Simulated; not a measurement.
# TaF3: response to strain

TaF3 is deformed so: equal xx and yy strain of -2 %. What stress and forces result, by LAPW, PAW and all-electron datasets made for the crystal?

Program: an electronic-structure code. Level of theory: DFT LDA, scalar-relativistic. These are calculated values, not measurements.

## Step 1: Starting point

Symmetry: Pm-3m, No. 221, cubic system. Conventional cell: a = 3.901 Å, b = 3.901 Å, c = 3.901 Å, α = 90.00°, β = 90.00°, γ = 90.00°. Ta (site symmetry m-3m) has 6 F at 1.95 Å in its first shell of neighbours. Around F (site symmetry 4/mmm) lie 2 Ta at 1.95 Å.

Coordinates:

```
Ta F
1.0
     3.90120    0.00000    0.00000
     0.00000    3.90120    0.00000
     0.00000    0.00000    3.90120
Ta F
1 3
Direct
  0.00000 0.00000 0.00000
  0.50000 0.00000 0.00000
  0.00000 0.50000 0.00000
  0.00000 0.00000 0.50000
```

Atoms are numbered in the order of the input: Ta1, F2, F3, F4.

## Step 2: After the deformation

Space group Pm-3m before, P4/mmm after.

## Step 3: All-electron LAPW

File input.yaml:

```yaml
crystal:
  lattice:
    - [3.823176, 0.0, 0.0]
    - [0.0, 3.823176, 0.0]
    - [0.0, 0.0, 3.9012]
  atoms:
    - { symbol: Ta, position: [0.0, 0.0, 0.0] }
    - { symbol: F, position: [0.5, 0.0, 0.0] }
    - { symbol: F, position: [0.0, 0.5, 0.0] }
    - { symbol: F, position: [0.0, 0.0, 0.5] }
kpoints:
  mp_grid: { grid: [7, 7, 7] }
  band_path:
    path:
      - [0.0, 0.0, 0.0]
      - [0.0, 0.5, 0.0]
      - [0.5, 0.5, 0.0]
      - [0.0, 0.0, 0.0]
      - [0.0, 0.0, 0.5]
      - [0.0, 0.5, 0.5]
      - [0.5, 0.5, 0.5]
      - [0.0, 0.0, 0.5]
      - [0.0, 0.5, 0.0]
    npoints: 5
scf:
  occupations: { method: fermi_dirac, width: 0.03 }
hamiltonian:
  xc: lda
  pseudopotentials: { kind: all_electron, lapw: { basis_error: 0.001 } }
output:
  forces: true
  stress: true
  eigenvalues: true
```

Launch:

```console
> dft run input.yaml --threads 1 --pin off --max-ram 4096MiB --backend cpu --events-out ev --progress --plain --runs-dir out
```

Log, shortened:

```text
LAPW: plane waves up to 11.776 Å⁻¹, error target 1.0e-3 eV per atom; small_component_spin mean_spin; F in spheres of 0.821 Å, 9 of its electrons in bands, Dirac shells []; Ta in spheres of 1.091 Å, 45 of its electrons in bands, Dirac shells []
[...]
Pseudopotentials: kind: all_electron
Pseudopotential: Ta, LAPW, valence charge 45, Koelling and Harmon's equation, gaussian nucleus
Pseudopotential: F, LAPW, valence charge 9, Koelling and Harmon's equation, gaussian nucleus
Functional definition: SPW92
[...]
Crystal: 4 atoms, lattice volume = 57.023 Å³
Basis set: ecut = 528.3015763278011 eV, 1567 PW (Γ), exchange–correlation at level 2
Bands: 44, of which v1, the nominal top of the filled ones, is band 36 counted from 1 (35 counted from 0)
Symmetry: 16 space group operations
Space group: P4/mmm (ITA 123), of the structure as read, at distance tolerance 3.8e-5 Å
k-points: 40 of 343
[...]
SCF iter   1: F=—  HF=-432434.275239 eV  |F-HF|=—  |Δ(HF+E_count)|=         —  Δρ=6.45e-2  dr2=2.18e0  ethr=3.03e-3  ⟨swp⟩=2.0  Hψ=11247  notcnv=0
[...]
the basis was enlarged: its passes take 272.4 KiB over the memory plan, 1 of 1 planned eigensolver slots
[...]
SCF iter  10: F=-432432.920356 eV  HF=-432432.920356 eV  |F-HF|=7.86e-9  |Δ(HF+E_count)|=   5.36e-9  Δρ=4.63e-6  dr2=1.47e-8  ethr=2.14e-10  ⟨swp⟩=2.7  Hψ=5036  notcnv=0
[...]
NSCF: frozen V_eff on 41 k-points
SCF converged after 10 iterations
Free energy (F): -432432.920356 eV
[...]
E sigma→0 (E₀):  -432432.914032 eV
Entropy (-TS):   -0.012647 eV (-3.162 meV/atom)
Fermi energy:    12.239503 eV
[...]
--- Forces (eV/Å), atoms counted from 1 ---
  atom   1  Ta    -0.00000000    -0.00000000     0.00000000
  atom   2  F      0.00000000    -0.00000000     0.00000000
  atom   3  F      0.00000000     0.00000000     0.00000000
  atom   4  F     -0.00000000     0.00000000     0.00000000
[...]
--- Stress (GPa, compression-positive) ---
       27.169829       0.000000       0.000000
        0.000000      27.169829       0.000000
        0.000000       0.000000      17.979940
  P = ⅓ Tr σ = 24.1065 GPa (241.065 kbar)
--- Band table (eV; the first three rows and the last of 40) ---
[...]
```

Wall time 1.8 min (1 thread of Arm Neoverse V1, shared host); peak memory 0.67 GiB.

Result: pressure 24.11 GPa; no gap.

## Step 4: PAW with frozen cores

File input.yaml:

```yaml
crystal:
  lattice:
    - [3.823176, 0.0, 0.0]
    - [0.0, 3.823176, 0.0]
    - [0.0, 0.0, 3.9012]
  atoms:
    - { symbol: Ta, position: [0.0, 0.0, 0.0] }
    - { symbol: F, position: [0.5, 0.0, 0.0] }
    - { symbol: F, position: [0.0, 0.5, 0.0] }
    - { symbol: F, position: [0.0, 0.0, 0.5] }
kpoints:
  mp_grid: { grid: [7, 7, 7] }
scf:
  occupations: { method: fermi_dirac, width: 0.03 }
hamiltonian:
  xc: lda
  pseudopotentials: { kind: paw }
output:
  forces: true
  stress: true
  eigenvalues: true
  efg: { contact_densities: true }
```

Launch:

```console
> dft run input.yaml --threads 1 --pin off --max-ram 4096MiB --backend cpu --events-out ev --progress --plain --runs-dir out
```

Log, shortened:

```text
Ta: output.efg is read without spin–orbit coupling, which moves field gradients at and beside such atoms by some per cent and up to a factor of two; PAW files take it under magnetization.noncollinear and magnetization.spin_orbit
[...]
Pseudopotentials: kind: paw
Pseudopotential: Ta, paw, valence charge 13, recommended cutoff 420 eV (normal)
Pseudopotential: F, paw, valence charge 7, recommended cutoff 420 eV (normal)
[... 1 set-up line as earlier in the session ...]
[...]
Crystal: 4 atoms, lattice volume = 57.023 Å³
Basis set: ecut = 420 eV, 1101 PW (Γ)
Bands: 21, of which v1, the nominal top of the filled ones, is band 17 counted from 1 (16 counted from 0)
[... 2 set-up lines as earlier in the session ...]
k-points: 40 of 343
[...]
--- PAW observables at the nuclei: V_zz in 10²¹ V/m², potentials from the cell's mean, atoms counted from 1 ---
  atom   1  Ta V_zz =    +8.477460   η = 0.0000   by run symmetry: allowed
            electrostatic potential = -14487.374385 V   contact ρ = 8123571.852034 e/Å³
  atom   2  F  V_zz =    +5.825991   η = 0.0187   by run symmetry: allowed
            electrostatic potential = -737.306019 V   contact ρ = 3084.369943 e/Å³
  atom   3  F  V_zz =    +5.825991   η = 0.0187   by run symmetry: allowed
            electrostatic potential = -737.306019 V   contact ρ = 3084.369943 e/Å³
  atom   4  F  V_zz =    +7.139727   η = 0.0000   by run symmetry: allowed
            electrostatic potential = -737.579150 V   contact ρ = 3084.336294 e/Å³
--- Band table (eV; the first three rows and the last of 40) ---
  k-point 0: bands = ["-59.8076", "-26.7829", "-26.7829", "-26.6572", "-18.7267", "-18.4738", "-18.0857", "-0.0559", "0.0057", "0.0057", "0.7669", "0.8359", "0.8359", "1.0083", "1.0968", "1.0968", "8.9099", "8.9421", "8.9421", "9.5338", "12.9917"]
[...]
```

Wall time 4.9 s (1 thread of Arm Neoverse V1, shared host); peak memory 0.37 GiB.

This run gives: pressure 24.19 GPa; no gap; Vzz Ta1 8.48 (η = 0.00), F2 5.83 (η = 0.02), F4 7.14 (η = 0.00) (10²¹ V/m²).

## Step 5: Datasets made for this crystal

Changes to input.yaml since step 4:

```diff
@@ -16,3 +16,3 @@
   xc: lda
-  pseudopotentials: { kind: paw }
+  pseudopotentials: { kind: all_electron, datasets: crystal }
 output:
```

Launch:

```console
> dft run input.yaml --threads 1 --pin off --max-ram 4096MiB --backend cpu --events-out ev --progress --plain --runs-dir out
```

Log, shortened:

```text
[...]
band count auto-derived: 30 (N_el = 48.0; filled up to band 24; 29 by the electrons, moments and atoms)
Ta: output.efg is read without spin–orbit coupling, which moves field gradients at and beside such atoms by some per cent and up to a factor of two; PAW files take it under magnetization.noncollinear and magnetization.spin_orbit
[...]
[... 1 set-up line as earlier in the session ...]
Pseudopotential: Ta, paw, valence charge 27, recommended cutoff 560 eV (normal), Koelling and Harmon's equation, gaussian nucleus
Pseudopotential: F, paw, valence charge 7, recommended cutoff 560 eV (normal), Koelling and Harmon's equation, gaussian nucleus
[... 1 set-up line as earlier in the session ...]
[...]
Crystal: 4 atoms, lattice volume = 57.023 Å³
Basis set: ecut = 560 eV, 1743 PW (Γ)
Bands: 30, of which v1, the nominal top of the filled ones, is band 24 counted from 1 (23 counted from 0)
[... 1 set-up line as earlier in the session ...]
[...]
--- Stress (GPa, compression-positive) ---
       27.170541       0.000000       0.000000
        0.000000      27.170541       0.000000
        0.000000       0.000000      17.978972
  P = ⅓ Tr σ = 24.1067 GPa (241.067 kbar)
--- PAW observables at the nuclei: V_zz in 10²¹ V/m², potentials from the cell's mean, atoms counted from 1 ---
  atom   1  Ta V_zz =    +7.288189   η = 0.0000   by run symmetry: allowed
            electrostatic potential = -14480.746886 V   contact ρ = 8119435.057072 e/Å³
  atom   2  F  V_zz =    +5.860066   η = 0.0189   by run symmetry: allowed
            electrostatic potential = -735.200600 V   contact ρ = 3085.342220 e/Å³
  atom   3  F  V_zz =    +5.860066   η = 0.0189   by run symmetry: allowed
            electrostatic potential = -735.200600 V   contact ρ = 3085.342220 e/Å³
  atom   4  F  V_zz =    +7.152971   η = 0.0000   by run symmetry: allowed
            electrostatic potential = -735.489119 V   contact ρ = 3085.312155 e/Å³
--- Band table (eV; the first three rows and the last of 40) ---
[... band rows left out ...]
[...]
```

Run time: 25 s. Hardware: 1 thread of Arm Neoverse V1, shared host; peak memory 0.74 GiB.

In short: pressure 24.11 GPa; no gap; Vzz Ta1 7.29 (η = 0.00), F2 5.86 (η = 0.02), F4 7.15 (η = 0.00) (10²¹ V/m²).

## Step 6: Side by side

Stress (GPa, compression positive):

| method | xx | yy | zz | yz | xz | xy |
| --- | --- | --- | --- | --- | --- | --- |
| LAPW | 27.17 | 27.17 | 17.98 | 0.00 | 0.00 | 0.00 |
| PAW | 27.27 | 27.27 | 18.04 | 0.00 | 0.00 | 0.00 |
| crystal datasets | 27.17 | 27.17 | 17.98 | 0.00 | 0.00 | 0.00 |

```
          method  pressure (GPa)  Vzz Ta1 (10²¹ V/m²)  Vzz F2 (10²¹ V/m²)  Vzz F4 (10²¹ V/m²)  SCF cycles, by the record's count
            LAPW           24.11                    –                   –                   –                                 10
             PAW           24.19                 8.48                5.83                7.14                                  8
crystal datasets           24.11                 7.29                5.86                7.15                                 10
```

## Step 7: Outcome

| quantity | value |
| --- | --- |
| pressure | LAPW 24.11, PAW 24.19, crystal datasets 24.11 GPa |
| largest shear or deviatoric stress (LAPW) | 6.13 GPa |

In words: The largest part of the stress beyond the pressure is 6.13 GPa in size, in the zz component; the atoms are carried along and not relaxed. No run of the undeformed cell stands beside it, so pressure and stress hold what the given cell had before the change, as far as its symmetry allows. PAW: stress within 0.10 GPa of LAPW. Crystal datasets: stress within 0.01 GPa of LAPW. Spin-orbit coupling is left out, though the cell holds Ta; in elements this heavy it can shift bands and gaps by tenths of an eV.
